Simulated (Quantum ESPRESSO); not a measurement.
Crystal: HgS.

```
CELL_PARAMETERS angstrom
0.00000 2.79076 2.79076
2.79076 0.00000 2.79076
2.79076 2.79076 0.00000
ATOMIC_POSITIONS crystal
Hg 0.00000 0.00000 0.00000
S 0.50000 0.50000 0.50000
```

Measurements of this composition are mostly on another form, of space group No. 152.

Base run:

```yaml
Program: Quantum ESPRESSO 7.5
Functional: PBE
Potentials_or_basis: PseudoDojo 0.4.1 SR PBE standard
Cutoff: 898 eV
Density_cutoff: 3592 eV
k_mesh: 8 × 8 × 8
Occupations: fermi-dirac, width 0.05 eV
Spin: no spin polarisation
```

Its results: band gap on the k mesh none (metal or under the smearing width); pressure -0.8 GPa.

Task: The run is repeated on the same cell with these changes: potentials or basis from PseudoDojo 0.4.1 SR PBE standard to PseudoDojo 0.4 FR PBE standard; spin from no spin polarisation to spin-orbit coupling, no magnetisation. What comes out?

Result: Band gap on the k mesh none (metal or under the smearing width); pressure -1.2 GPa.

Caveats: spin-orbit coupling is left out, which moves the levels of the heavy elements (some runs).

Wall times with 2 atoms in the input: PBE band structure, 57 s; PBE band structure with spin-orbit coupling, 4.6 min. They ran on one thread of Arm Neoverse V2. This isn't a like-for-like benchmark. The hosts were shared with other jobs, which can slow a run.
